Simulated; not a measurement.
**CuAu3: the effect of functional**

Crystal: CuAu3.

```
CELL_PARAMETERS angstrom
3.95329 0.00000 0.00000
0.00000 3.95329 0.00000
0.00000 0.00000 3.95329
ATOMIC_POSITIONS crystal
Au 0.50000 0.50000 0.00000
Au 0.50000 0.00000 0.50000
Au 0.00000 0.50000 0.50000
Cu 0.00000 0.00000 0.00000
```

The cell isn't the ideal one: volume scaled by 0.98.

Alike in all runs:

| Item | Value |
| --- | --- |
| Program | unnamed code |
| Task | single point |
| Potentials or basis | all-electron LAPW, scalar-relativistic |
| Cutoff | 248 eV (chosen from the basis error) |
| Basis error allowed | 0.002 eV/atom |
| k mesh | 7 × 7 × 7 |
| Occupations | fermi-dirac, width 0.05 eV |
| Spin | no spin polarisation |

Problem. One run gave: pressure 2.6 GPa. Which functional did it use?
A. PBEsol
B. LDA
C. r2SCAN

Solution. A.

```csv
functional,pressure (GPa)
LDA,-2.5
PBEsol,2.6
r2SCAN,7.2
```

Wall-clock times with 4 atoms in the input: LDA single point, 27 s; r2SCAN single point, 30 s; PBEsol single point, 32 s. They ran on 2 threads of Arm Neoverse V1. This isn't a like-for-like benchmark. The hosts were shared, so the times are rough. The program was a development build.
